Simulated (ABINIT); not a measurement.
Runs of ABINIT 10.8.3 (patched build) on MnSe. The structure is cubic, space group F-43m (No. 216). Conventional cell: a = 5.820 Å, b = 5.820 Å, c = 5.820 Å, α = 90.00°, β = 90.00°, γ = 90.00°. Se (site symmetry -43m) has 4 Mn at 2.52 Å as nearest neighbours. Mn (site symmetry -43m) is surrounded by 4 Se at 2.52 Å. 

```csv
task,level,potentials or basis,cell,k mesh,cutoff (eV),cell freedom (optcell),optimiser (ionmov),cutoff smearing ecutsm (Ha),force stop (Ha/bohr),stop of the response cycle (tolvrs),gap on the mesh (eV),pressure (GPa),moment (μB),relaxed volume (Å³/atom)
single point,LDA,PseudoDojo NC SR LDA v0.4.1 standard,as given,6 × 6 × 6,1252,-,-,-,-,-,none,-3.5,(a),-
relaxation of cell and atoms,LDA,PseudoDojo NC SR LDA v0.4.1 standard,relaxed,6 × 6 × 6,1306,2,2,0.5,2e-05,-,none,0.0,4.49,(b)
single point,PBEsol,PseudoDojo NC SR PBEsol v0.4.1 standard,as given,6 × 6 × 6,1143,-,-,-,-,-,none,-0.8,4.88,-
phonons,PBEsol,PseudoDojo NC SR PBEsol v0.4 stringent,as given,"4 × 4 × 4, with 4 shifts",1660,-,-,-,-,1e-10,-,-0.5,4.88,-
relaxation of cell and atoms,LDA,JTH PAW LDA v2.0,relaxed,6 × 6 × 6,707,2,2,0.5,2e-05,-,none,0.0,4.46,22.53
```

Alike in all rows: spin collinear, ferromagnetic start; smearing fermi-dirac 0.05 eV.

Estimate the missing entries.

(a) 4.75; (b) 22.55.

Caveats: a cell with one magnetic atom can't hold antiferromagnetic order, which such compounds often take; semilocal functionals often make such compounds metallic where correlation or magnetic order opens a gap, which also shifts bond lengths (some runs); Libxc's GGAs can fail where the two spin gradients oppose each other (some runs); the mesh is coarse for a metal's response (some runs); this build's spin-polarised response under this functional may be imprecise (some runs).

A k mesh can miss the band edges, and the runs leave out spin-orbit coupling on Se.

A gap of «none» marks a metal or a gap under the smearing width.

Not every run made on this cell is shown here.

Wall-clock times: PBEsol single point (2 atoms), 46 s on 4 MPI ranks; LDA single point (2 atoms), 2.5 min on one thread; LDA cell relaxation (2 runs, 2 atoms), 88 s to 7.5 min each on 4 MPI ranks; PBEsol phonon run, 35 min on 4 MPI ranks. They ran on Arm Neoverse V2 or Intel Xeon Platinum 8259CL (Skylake/Cascade Lake). Each time covers all that its run computed. The hosts were shared with other jobs, which can slow a run.
